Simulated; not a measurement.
# Ni3Ge (Pm-3m): further runs, part 2 of 2

### 3 Single point, PBEsol

Input file input.yaml:

```yaml
crystal:
  lattice:
    - [3.5303341067, 0.0, 0.0]
    - [0.0, 3.5303341067, 0.0]
    - [0.0, 0.0, 3.5303341067]
  atoms:
    - { symbol: Ge, position: [0.0, 0.0, 0.0] }
    - { symbol: Ni, position: [0.5, 0.5, 0.0] }
    - { symbol: Ni, position: [0.0, 0.5, 0.5] }
    - { symbol: Ni, position: [0.5, 0.0, 0.5] }
kpoints:
  mp_grid: { grid: [8, 8, 8] }
scf:
  occupations: { method: fermi_dirac, width: 0.05 }
hamiltonian:
  xc: pbesol
  pseudopotentials: { kind: all_electron, lapw: { basis_error: 0.002 } }
output:
  forces: true
  stress: true
  eigenvalues: true
```

Potentials or basis: all-electron LAPW, scalar-relativistic.

Run with:

```
$ dft run input.yaml --threads 4 --pin off --max-ram 12288MiB --backend cpu --events-out ev --progress --plain --runs-dir out
```

Output:

```text
Warning: RAYON_NUM_THREADS=4 ignored (pool sized by the plan → 4); use --threads N
LAPW: plane waves up to 8.648 Å⁻¹, error target 2.0e-3 eV per atom; small_component_spin mean_spin; Ni in spheres of 1.248 Å, 18 of its electrons in bands, Dirac shells []; Ge in spheres of 1.248 Å, 22 of its electrons in bands, Dirac shells [] (how accurate: hamiltonian.pseudopotentials.lapw.basis_error, Limitations)
[... 62 lines left out ...]
  k-point 1: bands = ["-143.9692", "-91.2804", "-91.2804", "-91.2804", "-83.4281", "-83.3969", "-83.3958", "-44.0463", "-44.0463", "-44.0453", "-43.9959", "-43.9959", "-43.9953", "-43.8494", "-43.8470", "-43.8470", "-5.2742", "-5.2710", "-5.2600", "-5.2600", "-5.2597", "6.9566", "14.4483", "15.2305", "15.6632", "15.9263", "15.9263", "16.0009", "17.5199", "17.5199", "17.8704", "17.8791", "18.6057", "18.6057", "18.7702", "18.7908", "19.0269", "19.4093", "19.7571", "19.7571", "23.7683", "26.2213", "26.8800", "29.3533", "29.3991", "29.3991"]
  k-point 2: bands = ["-143.9692", "-91.2804", "-91.2804", "-91.2804", "-83.4249", "-83.4000", "-83.3958", "-44.0390", "-44.0390", "-44.0357", "-43.9987", "-43.9987", "-43.9959", "-43.8604", "-43.8516", "-43.8516", "-5.2725", "-5.2615", "-5.2600", "-5.2600", "-5.2593", "7.4654", "13.6325", "15.0830", "15.8159", "15.8159", "15.9981", "16.1164", "17.2235", "17.2235", "17.4819", "17.7367", "18.4808", "18.4808", "18.5631", "18.7284", "18.8656", "19.4098", "20.7887", "20.7887", "24.0823", "26.1954", "27.7464", "27.9104", "27.9104", "29.7518"]
  k-point 34: bands = ["-143.9692", "-91.2804", "-91.2804", "-91.2804", "-83.4068", "-83.4068", "-83.4068", "-44.0713", "-44.0713", "-44.0713", "-44.0031", "-43.9440", "-43.9440", "-43.9440", "-43.8155", "-43.8155", "-5.2730", "-5.2730", "-5.2730", "-5.2352", "-5.2352", "10.3486", "15.2362", "15.2362", "15.2362", "15.5024", "15.5024", "15.5024", "17.1920", "17.1920", "17.1920", "18.0341", "18.0341", "18.0341", "18.2164", "18.2164", "18.7685", "19.1803", "19.1803", "19.1803", "20.0880", "23.5647", "23.5647", "23.5647", "36.6563", "36.6563"]
```

It took 30 s on 4 threads of Intel Xeon at 2.50GHz (Skylake/Cascade Lake), shared host; peak memory 0.5 GiB.

Results:

- Free energy: -181120.5856 eV
- Pressure: -0.9 GPa
- Band gap on the k mesh: none (metal or under the smearing width)

Levels at points of the mesh, in eV from the Fermi level:
```
              k point  band 34  band 35  band 36  band 37  band 38  band 39  band 40  band 41  band 42  band 43
   (0.00, 0.00, 0.00)    -1.02    -0.59    -0.59    -0.28     0.03     0.03     0.03     3.94     6.85     6.85
  (0.00, 0.00, -0.50)    -1.31    -1.27    -1.15    -0.54     0.03     3.61     3.61     4.60     5.70     5.70
 (0.00, -0.50, -0.50)    -1.42    -1.24    -1.11    -0.95    -0.95     0.63     0.63     5.71     6.40     8.60
(-0.50, -0.50, -0.50)    -1.35    -1.17    -1.17    -0.62    -0.20    -0.20    -0.20     0.70     4.18     4.18
```

### 4 Single point, PBEsol, collinear spin, antiferromagnetic start

Input file input.yaml:

```yaml
crystal:
  lattice:
    - [3.5303341067, 0.0, 0.0]
    - [0.0, 3.5303341067, 0.0]
    - [0.0, 0.0, 3.5303341067]
  atoms:
    - { symbol: Ge, position: [0.0, 0.0, 0.0] }
    - { symbol: Ni, position: [0.5, 0.5, 0.0], spin: 1.0 }
    - { symbol: Ni, position: [0.0, 0.5, 0.5], spin: -1.0 }
    - { symbol: Ni, position: [0.5, 0.0, 0.5], spin: 1.0 }
kpoints:
  mp_grid: { grid: [8, 8, 8] }
scf:
  occupations: { method: fermi_dirac, width: 0.05 }
hamiltonian:
  xc: pbesol
  pseudopotentials: { kind: all_electron, lapw: { basis_error: 0.002 } }
magnetization:
  spin_polarized: true
output:
  forces: true
  stress: true
  eigenvalues: true
```

Potentials or basis: all-electron LAPW, scalar-relativistic.

Run with:

```
$ dft run input.yaml --threads 4 --pin off --max-ram 12288MiB --backend cpu --events-out ev --progress --plain --runs-dir out
```

Output:

```text
Warning: RAYON_NUM_THREADS=4 ignored (pool sized by the plan → 4); use --threads N
LAPW: plane waves up to 8.648 Å⁻¹, error target 2.0e-3 eV per atom; small_component_spin mean_spin; Ni in spheres of 1.248 Å, 18 of its electrons in bands, Dirac shells []; Ge in spheres of 1.248 Å, 22 of its electrons in bands, Dirac shells [] (how accurate: hamiltonian.pseudopotentials.lapw.basis_error, Limitations)
[... 76 lines left out ...]
  k-point 1 ↑: bands = ["-143.9688", "-91.2799", "-91.2799", "-91.2799", "-83.4282", "-83.3970", "-83.3959", "-44.0465", "-44.0465", "-44.0455", "-43.9961", "-43.9961", "-43.9954", "-43.8496", "-43.8472", "-43.8471", "-5.2737", "-5.2705", "-5.2595", "-5.2595", "-5.2593", "6.9566", "14.4483", "15.2305", "15.6631", "15.9262", "15.9262", "16.0008", "17.5198", "17.5198", "17.8703", "17.8791", "18.6056", "18.6056", "18.7701", "18.7907", "19.0268", "19.4092", "19.7570", "19.7570", "23.7683", "26.2213", "26.8800", "29.3533", "29.3991", "29.3991", "32.1150", "32.2518"]
  k-point 2 ↑: bands = ["-143.9688", "-91.2799", "-91.2799", "-91.2799", "-83.4251", "-83.4002", "-83.3959", "-44.0392", "-44.0392", "-44.0358", "-43.9988", "-43.9988", "-43.9960", "-43.8606", "-43.8518", "-43.8517", "-5.2721", "-5.2611", "-5.2596", "-5.2596", "-5.2589", "7.4654", "13.6325", "15.0829", "15.8158", "15.8158", "15.9980", "16.1162", "17.2234", "17.2234", "17.4818", "17.7366", "18.4807", "18.4807", "18.5630", "18.7283", "18.8655", "19.4097", "20.7886", "20.7886", "24.0823", "26.1954", "27.7464", "27.9104", "27.9104", "29.7518", "30.8490", "32.5900"]
  k-point 74 ↓: bands = ["-143.9688", "-91.2800", "-91.2800", "-91.2800", "-83.4069", "-83.4069", "-83.4069", "-44.0714", "-44.0714", "-44.0714", "-44.0032", "-43.9441", "-43.9441", "-43.9441", "-43.8156", "-43.8156", "-5.2726", "-5.2726", "-5.2726", "-5.2348", "-5.2348", "10.3486", "15.2361", "15.2361", "15.2361", "15.5025", "15.5025", "15.5025", "17.1919", "17.1919", "17.1919", "18.0340", "18.0340", "18.0340", "18.2163", "18.2163", "18.7685", "19.1802", "19.1802", "19.1802", "20.0880", "23.5647", "23.5647", "23.5647", "36.6564", "36.6564", "36.6564", "39.9637"]
```

It took 4.6 min on 4 threads of Intel Xeon at 2.50GHz (Skylake/Cascade Lake), shared host; peak memory 1.1 GiB.

Results:

* Free energy: -181120.5856 eV
* Pressure: -0.9 GPa
* Band gap on the k mesh: none (metal or under the smearing width)
* Net moment: 0.00 μB per cell
* Absolute moment: 0.00 μB per cell

Caveat: the starting moments weren't kept.

### 5 Single point, PBEsol, collinear spin, ferrimagnetic start

Changes to input.yaml since step 4:

```diff
@@ -8,3 +8,3 @@
     - { symbol: Ni, position: [0.5, 0.5, 0.0], spin: 1.0 }
-    - { symbol: Ni, position: [0.0, 0.5, 0.5], spin: -1.0 }
+    - { symbol: Ni, position: [0.0, 0.5, 0.5], spin: -0.5 }
     - { symbol: Ni, position: [0.5, 0.0, 0.5], spin: 1.0 }
```

Run with:

```
$ dft run input.yaml --threads 4 --pin off --max-ram 12288MiB --backend cpu --events-out ev --progress --plain --runs-dir out
```

Wall time 4.4 min (4 threads of Intel Xeon at 2.50GHz (Skylake/Cascade Lake), shared host); peak memory 1.1 GiB.

Results (log left out):

- Free energy: -181120.5856 eV
- Pressure: -0.9 GPa
- Band gap on the k mesh: none (metal or under the smearing width)
- Net moment: 0.00 μB per cell
- Absolute moment: 0.00 μB per cell

Levels at points of the mesh, in eV from the Fermi level:
Spin up:
| k point | band 35 | band 36 | band 37 | band 38 | band 39 | band 40 | band 41 | band 42 |
| --- | --- | --- | --- | --- | --- | --- | --- | --- |
| (0.00, 0.00, 0.00) | -0.59 | -0.59 | -0.28 | 0.03 | 0.03 | 0.03 | 3.94 | 6.85 |
| (0.00, 0.00, -0.50) | -1.27 | -1.15 | -0.54 | 0.03 | 3.61 | 3.61 | 4.60 | 5.70 |
| (0.00, -0.50, -0.50) | -1.24 | -1.11 | -0.95 | -0.95 | 0.63 | 0.63 | 5.71 | 6.40 |
| (-0.50, 0.00, 0.00) | -1.27 | -1.15 | -0.54 | 0.03 | 3.61 | 3.61 | 4.60 | 5.70 |
| (-0.50, 0.00, -0.50) | -1.24 | -1.11 | -0.95 | -0.95 | 0.63 | 0.63 | 5.71 | 6.40 |
| (-0.50, -0.50, -0.50) | -1.17 | -1.17 | -0.62 | -0.20 | -0.20 | -0.20 | 0.70 | 4.18 |
Spin down:
```
              k point  band 36  band 37  band 38  band 39  band 40  band 41
   (0.00, 0.00, 0.00)    -0.59    -0.28     0.03     0.03     0.03     3.94
  (0.00, 0.00, -0.50)    -1.15    -0.54     0.03     3.61     3.61     4.60
 (0.00, -0.50, -0.50)    -1.11    -0.95    -0.95     0.63     0.63     5.71
  (-0.50, 0.00, 0.00)    -1.15    -0.54     0.03     3.61     3.61     4.60
 (-0.50, 0.00, -0.50)    -1.11    -0.95    -0.95     0.63     0.63     5.71
(-0.50, -0.50, -0.50)    -1.17    -0.62    -0.20    -0.20    -0.20     0.70
```

Caveat: the starting moments weren't kept.

### 6 The runs side by side

| spin | gap on the mesh (eV) | pressure (GPa) | moment (μB) |
| --- | --- | --- | --- |
| collinear, ferromagnetic start | none | -0.9 | 0.00 |
| off | none | -0.9 | - |
| collinear, antiferromagnetic start | none | -0.9 | 0.00 |
| collinear, ferrimagnetic start | none | -0.9 | 0.00 |

Alike in all rows: task single point; level PBEsol; potentials or basis all-electron LAPW, scalar-relativistic; cell as given; k mesh 8 × 8 × 8; cutoff (eV) 285; smearing fermi-dirac 0.05 eV; basis error allowed 0.002 eV/atom.

Every run on the cell as given and a fine mesh finds a metal.

Caveats: the starting moments weren't kept (some runs).

Compare energies only between runs with the same functional and basis.
